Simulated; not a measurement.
The cell is the one relaxed in the Materials Project (mp-1104), not relaxed further here; entries there can be hypothetical.

An input for LaMg and the output that it gave: DFT, PBEsol, all-electron LAPW, scalar-relativistic.

Command: `dft run input.yaml --threads 1 --pin off --max-ram 2048MiB --backend cpu --events-out ev --progress --plain --runs-dir out` The run took about 15 s on 1 thread of a shared machine.

```yaml
crystal:
  lattice:
    - [3.97751685, 0.0, 0.0]
    - [0.0, 3.97751685, 0.0]
    - [0.0, 0.0, 3.97751685]
  atoms:
    - { symbol: La, position: [0.5, 0.5, 0.5] }
    - { symbol: Mg, position: [0.0, 0.0, 0.0] }
kpoints:
  mp_grid: { grid: [8, 8, 8] }
  band_path:
    path:
      - [0.0, 0.0, 0.0]
      - [0.0, 0.5, 0.0]
      - [0.5, 0.5, 0.0]
      - [0.0, 0.0, 0.0]
      - [0.5, 0.5, 0.5]
      - [0.0, 0.5, 0.0]
      - [0.5, 0.5, 0.5]
      - [0.5, 0.5, 0.0]
    npoints: 8
scf:
  occupations: { method: fermi_dirac, width: 0.08 }
hamiltonian:
  xc: pbesol
  pseudopotentials: { kind: all_electron, lapw: { basis_error: 0.00025 } }
output:
  forces: true
  stress: true
  eigenvalues: true
  fatbands: true
  populations: true
  dos: { projected: true, de: 0.2, e_range: [-14, 8] }
```

Output:

```
La: projections on atomic orbitals take those of the free atom 1s2 2s2 2p6 3s2 3p6 3d10 4s2 4p6 4d10 4f0 5s2 5p6 5d1 6s2, of charge +0.00 (hamiltonian.pseudopotentials.projection_atoms)
Mg: projections on atomic orbitals take those of the free atom 1s2 2s2 2p6 3s2, of charge +0.00 (hamiltonian.pseudopotentials.projection_atoms)
LAPW: plane waves up to 6.029 Å⁻¹, error target 2.5e-4 eV per atom; small_component_spin mean_spin; Mg in spheres of 1.561 Å, 10 of its electrons in bands, Dirac shells []; La in spheres of 1.884 Å, 27 of its electrons in bands, Dirac shells []
Engine: dft
Pseudopotentials: kind: all_electron
Pseudopotential: La, LAPW, valence charge 27, Koelling and Harmon's equation, gaussian nucleus
Pseudopotential: Mg, LAPW, valence charge 10, Koelling and Harmon's equation, gaussian nucleus
Functional definition: PBEsol
  exchange = pbesol_x
  correlation = pbesol_c
Crystal: 2 atoms, lattice volume = 62.927 Å³
Basis set: ecut = 138.47382015131964 eV, 251 PW (Γ), exchange–correlation at level 2
Bands: 23, of which v1, the nominal top of the filled ones, is band 19 counted from 1 (18 counted from 0)
Symmetry: 48 space group operations
Space group: Pm-3m (ITA 221), of the structure as read, at distance tolerance 4.0e-5 Å
k-points: 35 of 512
Non-local potential: La, projectors of the file, none
Non-local potential: Mg, projectors of the file, none
Initial density: superposition of atomic densities (chi_scale 0.1, normalization cell, long waves kept (reshape's long-wave potential 0.00 eV rms))
Initial wavefunctions: plane waves of lowest kinetic energy (no species holds an atomic orbital)
Functional: x = pbesol(κ = 0.804, μ = 0.12345679012345678), c = pbesol(β = 0.046)
iter 1 solved again at ethr=2.48e-4 eV; its pass at ethr=1.00e-1 eV (dr2=9.17e-2 eV) is discarded
SCF iter   1: F=—  HF=-236459.299294 eV  |F-HF|=—  |Δ(HF+E_count)|=         —  Δρ=8.44e-3  dr2=9.20e-2  ethr=2.48e-4  ⟨swp⟩=2.8  Hψ=5310  notcnv=0
preconditioner: auto → Kerker (q_TF=auto, 2.497 Å⁻¹)  [metal: Δε(μ)=0.043 eV  Ē_g=2.652 eV  σ=0.080 eV  W_gap=0.13  n_scr=18 (ndim 8)  ℏωp=10.5 eV  f_vac=0.000  D(μ)=2.61/eV (n_scr^D=26)]
SCF iter   2: F=—  HF=-236459.254163 eV  |F-HF|=—  |Δ(HF+E_count)|=   4.51e-2  Δρ=5.33e-3  dr2=3.29e-2  ethr=2.48e-4  ⟨swp⟩=2.1  Hψ=2736  notcnv=0
SCF iter   3: F=—  HF=-236459.241816 eV  |F-HF|=—  |Δ(HF+E_count)|=   1.23e-2  Δρ=2.73e-3  dr2=9.32e-3  ethr=8.89e-5  ⟨swp⟩=2.0  Hψ=2645  notcnv=0
SCF iter   4: F=—  HF=-236459.240079 eV  |F-HF|=—  |Δ(HF+E_count)|=   1.74e-3  Δρ=1.31e-3  dr2=1.93e-3  ethr=2.52e-5  ⟨swp⟩=2.1  Hψ=2650  notcnv=0
SCF iter   5: F=—  HF=-236459.240045 eV  |F-HF|=—  |Δ(HF+E_count)|=   3.32e-5  Δρ=3.48e-4  dr2=1.99e-4  ethr=5.21e-6  ⟨swp⟩=2.0  Hψ=2635  notcnv=0
SCF iter   6: F=—  HF=-236459.239963 eV  |F-HF|=—  |Δ(HF+E_count)|=   8.28e-5  Δρ=1.72e-4  dr2=4.10e-5  ethr=5.37e-7  ⟨swp⟩=2.0  Hψ=2636  notcnv=0
SCF iter   7: F=—  HF=-236459.239953 eV  |F-HF|=—  |Δ(HF+E_count)|=   9.47e-6  Δρ=6.55e-5  dr2=5.03e-6  ethr=1.11e-7  ⟨swp⟩=2.1  Hψ=2638  notcnv=0
iter 8 solved again at ethr=4.88e-10 eV; its pass at ethr=1.36e-8 eV (dr2=1.80e-7 eV) is discarded
SCF iter   8: F=—  HF=-236459.239953 eV  |F-HF|=—  |Δ(HF+E_count)|=   4.52e-7  Δρ=1.35e-5  dr2=1.80e-7  ethr=4.88e-10  ⟨swp⟩=2.0  Hψ=4296  notcnv=0
SCF iter   9: F=-236459.239953 eV  HF=-236459.239953 eV  |F-HF|=4.13e-8  |Δ(HF+E_count)|=   3.31e-8  Δρ=7.01e-6  dr2=7.56e-8  ethr=4.87e-10  ⟨swp⟩=2.7  Hψ=2671  notcnv=0
SCF 1 converged in 9 iterations: F = -236459.239953 eV  dr2 = 7.56e-8
NSCF: frozen V_eff on 57 k-points
SCF converged after 9 iterations
Free energy (F): -236459.239953 eV
Harris-Foulkes:  -236459.239953 eV  (|F-HF|=4.13e-8)
Internal energy: -236459.186454 eV  (E = F + TS)
E sigma→0 (E₀):  -236459.213204 eV
Entropy (-TS):   -0.053498 eV (-26.749 meV/atom)
Fermi energy:    9.943357 eV
--- Per-component energies (eV) ---
  E_band       = -2340.463288
  E_kinetic    = 252158.391696
  E_xc         = -5894.871243
  E_electrostatic = -482722.706907  (all electrons and nuclei)
  E_smearing   = -0.053498  (= −TS)
  E_closure    = 0.000000  (closes the sum)
  E_atoms      = -236452.023858  (free atoms, spherical and without spin; not in F)
  Σ components = -236459.239953   (vs F -236459.239953, Δ=0.00e0)
  Basis errors (estimates in eV, not in F): energy 6.0e-5 per atom: plane waves 4.8e-5 (2.5e-5 summed), levels above the bands 1.1e-10, relativity 1.1e-9, radial functions 1.2e-5, core shells 8.9e-8; eigenvalues (radial functions only) 6.2e-7; not estimated: angular momenta, meshes, grids; target (lapw.basis_error) 2.5e-4; muffin-tin radii Mg 1.561 Å, La 1.884 Å
--- Forces (eV/Å), atoms counted from 1 ---
  atom   1  La     0.00000000    -0.00000000    -0.00000000
  atom   2  Mg     0.00000000     0.00000000    -0.00000000
  max |Σ_I F_I| component: 4.11e-31 eV/Å
--- Stress (GPa, compression-positive) ---
       -1.606826       0.000000       0.000000
        0.000000      -1.606826       0.000000
        0.000000       0.000000      -1.606826
  P = ⅓ Tr σ = -1.6068 GPa (-16.068 kbar)
--- Band table (eV; the first three rows and the last of 35) ---
  k-point 0: bands = ["-183.2403", "-183.2403", "-183.2403", "-87.3732", "-87.3732", "-87.3732", "-87.3719", "-87.3719", "-65.2677", "-32.2171", "-32.2171", "-32.2171", "-22.9641", "-6.4220", "-6.4220", "-6.4220", "5.1652", "9.3910", "9.3910", "11.5249", "11.5249", "11.5249", "11.5974"]
  k-point 1: bands = ["-183.2403", "-183.2403", "-183.2403", "-87.3732", "-87.3732", "-87.3732", "-87.3719", "-87.3719", "-65.2677", "-32.2172", "-32.2171", "-32.2171", "-22.9592", "-6.4972", "-6.4154", "-6.4154", "5.3755", "9.4745", "9.4904", "11.4435", "11.5149", "11.5149", "11.5708"]
  k-point 2: bands = ["-183.2403", "-183.2403", "-183.2403", "-87.3732", "-87.3732", "-87.3732", "-87.3719", "-87.3719", "-65.2677", "-32.2177", "-32.2170", "-32.2170", "-22.9474", "-6.6725", "-6.3994", "-6.3994", "5.9523", "9.4614", "9.7030", "11.3317", "11.4605", "11.4605", "11.4870"]
  k-point 34: bands = ["-183.2403", "-183.2403", "-183.2403", "-87.3732", "-87.3732", "-87.3732", "-87.3719", "-87.3719", "-65.2676", "-32.2180", "-32.2180", "-32.2180", "-22.8673", "-6.7639", "-6.7639", "-6.7639", "8.4389", "8.4389", "8.4389", "10.2005", "11.5989", "11.5989", "11.5989"]
--- Löwdin populations: 2 sites ---
  site symbol       q [e]
     0     La     57.7732
     1     Mg     10.9722
  spilling = 0.003689 (of n_electrons = 69.000000)
```
